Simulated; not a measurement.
## BaAlGaO4 — quadrupolar parameters

The cell is a computed structure from the Materials Project (it need not be an observed phase), atoms as given.

Space group C2 (No. 5); a = 9.2951, b = 5.3053, c = 9.0905 Å, β = 91.00°.

```csv
site,Wyckoff,site symmetry,x,y,z
Ba,4c,1,0.4996,0.5033,0.7537
Al,4c,1,0.6657,0.0116,0.9472
Ga,4c,1,0.3349,0.0068,0.4476
O7,4c,1,0.3419,0.0416,0.2461
O9,2b,2,0.5000,0.8300,0.5000
O10,4c,1,0.1661,0.8357,0.4839
O12,2a,2,0.5000,0.1458,0.0000
O13,4c,1,0.3176,0.6856,0.0111
```

One atom of each set is listed; the run and its k-mesh use a cell of 14 atoms with edges of 5.35, 5.35, 9.09 Å.

Level of theory: DFT, r2SCAN, plane waves and PAW, scalar-relativistic, 500 eV cutoff, Γ-centred 5×5×3 k-points, Fermi–Dirac smearing 0.02 eV.

C_Q = eQV_zz/h, which is 24.18 MHz for Q = 1 b and V_zz = 10²¹ V/m²; η = (V_xx − V_yy)/V_zz. ν_Q = 3|C_Q|/[2I(2I − 1)].

¹³⁵Ba: I = 3/2, Q = 153.0 mb; 27Al: I = 5/2, Q = 146.6 mb; ⁷¹Ga: I = 3/2, Q = 107.0 mb; O-17: I = 5/2, Q = -25.58 mb. Q values from Pyykkö, Mol. Phys. 116, 1328 (2018).

```
site  atoms                                                           first shell  C_Q (MHz)     η  ν_Q (MHz)
  Ba      2                                                    9 O at 2.78–3.21 Å      -49.8  0.37       24.9
  Al      2                                                    4 O at 1.76–1.78 Å       3.13  0.40      0.469
  Ga      2                                                    4 O at 1.84–1.85 Å       4.59  0.16       2.30
  O7      2  1 Al at 1.76 Å, 1 Ga at 1.84 Å, angle 168°; also 3 Ba at 2.86–3.21 Å      -3.54  0.05      0.530
  O9      1                       2 Ga at 1.85 Å, angle 119°; also 2 Ba at 2.89 Å      -4.45  0.62      0.668
 O10      2                  2 Ga at 1.85 Å, angle 122°; also 2 Ba at 2.78–3.05 Å      -4.43  0.58      0.665
 O12      1                       2 Al at 1.77 Å, angle 133°; also 2 Ba at 2.93 Å      -1.96  0.52      0.294
 O13      2                  2 Al at 1.78 Å, angle 130°; also 2 Ba at 2.87–3.07 Å      -1.94  0.24      0.290
```

At O9, O10 and O13 V_zz runs parallel to the line that joins its two neighbours (within 8°) in each case. At O7 V_zz points along the line of its two bonds (within 4°).

The largest force is 0.3 eV/Å, so the atoms aren't at the calculated equilibrium and relaxing them would move these values. Without spin–orbit coupling (the program notes it for Ba) the gradients can shift by some per cent, and by up to a factor of two, as the program warns. With these PAW files V_zz is typically within 2 to 3 % of all-electron values, but misses above 10 % occur on Al.

Hardware: 1 thread of AMD EPYC 9R45 (Zen 5) (x86_64; 90 cores open to the job, memory cap 2.5 GiB, no GPU), a shared host with a load of 0.6 a core. Wall time 49 s, CPU time 49 s, peak memory 1.1 GiB.
